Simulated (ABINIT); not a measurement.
Here is an ABINIT 10.8.3 (patched build) calculation.

run.abi

```
# Datasets: ground state, then fixed potential
ndtset 2

# Pseudopotentials
pp_dirpath "./"
pseudos "La.GGA_PBE-JTH.xml, N.GGA_PBE-JTH.xml"

# Structure
acell 3*1.0 Angstrom
rprim
     4.4584850000     0.0000000000     0.0000000000
     0.0000000000     4.4584850000     0.0000000000
     0.0000000000     0.0000000000     3.7561090000
ntypat 2
znucl 57 7
natom 4
typat 1 1 2 2
xred
     0.0000000000     0.5000000000     0.7385100000
     0.5000000000     0.0000000000     0.2614900000
     0.0000000000     0.0000000000     0.0000000000
     0.5000000000     0.5000000000     0.0000000000

# Plane-wave basis
ecut 31.0
pawecutdg 53.0

# Exchange and correlation
ixc -497498
usekden 1
pawxcdev 0

# Bands and occupations
occopt 3
tsmear 0.05 eV

# SCF cycle
nstep 100

# Output
iomode 3
prtwf 0
prteig 0
prtebands 0
enunit 1
prtden1 1
prtkden1 1

# Dataset 1
kptopt1 1
ngkpt1 5 5 6
nshiftk1 1
shiftk1 0.0 0.0 0.0
nband1 23
tolvrs1 1.0e-7

# Dataset 2: bands along G-X-M-G-Z-R-A-Z
iscf2 -2
getden2 1
getkden2 1
nband2 29
nbdbuf2 4
tolwfr2 1.0e-11
kptopt2 -7
ndivsm2 6
prteig2 1
prtvol2 -3
kptbounds2
     0.0000000000     0.0000000000     0.0000000000
     0.0000000000     0.5000000000     0.0000000000
     0.5000000000     0.5000000000     0.0000000000
     0.0000000000     0.0000000000     0.0000000000
     0.0000000000     0.0000000000     0.5000000000
     0.0000000000     0.5000000000     0.5000000000
     0.5000000000     0.5000000000     0.5000000000
     0.0000000000     0.0000000000     0.5000000000
```

Potentials or basis: JTH PAW PBE v2.0.

The run is started by

```bash
$ abinit run.abi > log 2>&1
```

Q: Estimate the band gap on the k mesh.

A: 1.94 eV, indirect (least direct gap 2.25 eV).

Q: What does it give for the pressure?

A: 2.1 GPa.

Q: Predict the band gap along the path.

A: 1.95 eV, indirect (least direct gap 2.25 eV).

Q: Estimate the largest force.

A: 0.080 eV/Å.

Levels at the corners of the path, in eV from the valence-band top:
```
point  band 14  band 15  band 16  band 17  band 18  band 19
    Γ    -1.20    -0.30    -0.30     1.95     2.20     2.96
    X    -1.14    -1.05    -1.05     2.16     2.16     3.08
    M    -1.50    -0.59    -0.59     2.05     2.05     2.75
    Γ    -1.20    -0.30    -0.30     1.95     2.20     2.96
    Z    -2.04    -1.36    -1.36     3.03     3.41     3.93
    R    -2.00    -1.34    -1.34     3.68     3.68     4.04
    A    -1.32    -1.20    -1.20     3.12     3.12     3.25
    Z    -2.04    -1.36    -1.36     3.03     3.41     3.93
```

Caveat: the PAW data sets were made with another functional, which shifts forces and pressure a little; spin-orbit coupling is left out, which moves the levels of the heavy elements. r2SCAN opens gaps a little over a GGA but as a rule still falls short of measured ones.

Run time: the r2SCAN band structure behind this (4 atoms in its input) took 19 min of wall time on one thread of Intel Xeon Platinum 8259CL (Skylake/Cascade Lake). The host was shared with other jobs, which can slow a run.
